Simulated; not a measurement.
The system is BaAs2Pd2.

```
Ba Pd As
1.0
     4.37614    0.00000    0.00000
     0.00000    4.37614    0.00000
     0.00000    0.00000    5.78548
Ba Pd As
1 2 2
Direct
  0.00000 0.00000 0.00000
  0.00000 0.50000 0.50000
  0.50000 0.00000 0.50000
  0.50000 0.50000 0.27529
  0.50000 0.50000 0.72471
```

The cell is a database's computed one.

* Program: an electronic-structure code
* Task: relaxation of cell and atoms
* Functional: PBEsol
* Potentials or basis: built-in PAW
* Cutoff: 420 eV (not typed: the program's choice for these potentials)
* k mesh: 6 × 6 × 5
* Occupations: fermi-dirac, width 0.05 eV
* Spin: no spin polarisation

At the start: volume 22.16 Å³/atom.

Task: Where does the relaxation end?

Result: It ends after 5 steps and the volume is 21.16 Å³/atom (-4.5 %); space group P4/mmm (No. 123, to 0.05 Å).

Step by step:
| step | energy change (eV) | largest force (eV/Å) | volume (Å³) |
| --- | --- | --- | --- |
| 1 | 0.0000 | 0.3360 | 110.80 |
| 2 | -0.0503 | 0.1853 | 104.97 |
| 3 | -0.0542 | 0.0424 | 105.84 |
| 4 | -0.0545 | 0.0056 | 105.78 |
| 5 | -0.0537 | 0.0058 | 105.78 |

Final structure:
```xyz
5
Lattice="4.3226 0.0000 0.0000 0.0000 4.3226 0.0000 0.0000 0.0000 5.6613" Properties=species:S:1:pos:R:3 pbc="T T T"
Ba    0.0000    0.0000    0.0000
Pd    0.0000    2.1613    2.8307
Pd    2.1613    0.0000    2.8307
As    2.1613    2.1613    1.4858
As    2.1613    2.1613    4.1755
```

Caveat: the plane-wave basis is chosen anew once the cell has moved, so the energies of steps on either side of that aren't comparable; the PAW data sets come from PBE, with cores solved anew for the run's functional, which leaves a small shift of forces and pressure.

Run time: the PBEsol cell relaxation behind this (5 atoms in its input) needed 59 s of wall time on 2 threads of AMD EPYC 7571, with a peak memory of 0.55 GiB. Launch command: `dft run input.yaml --threads 2 --pin off --max-ram 5632MiB --backend cpu --events-out ev --progress --plain --runs-dir out`. The host was shared, and the program was a development build.
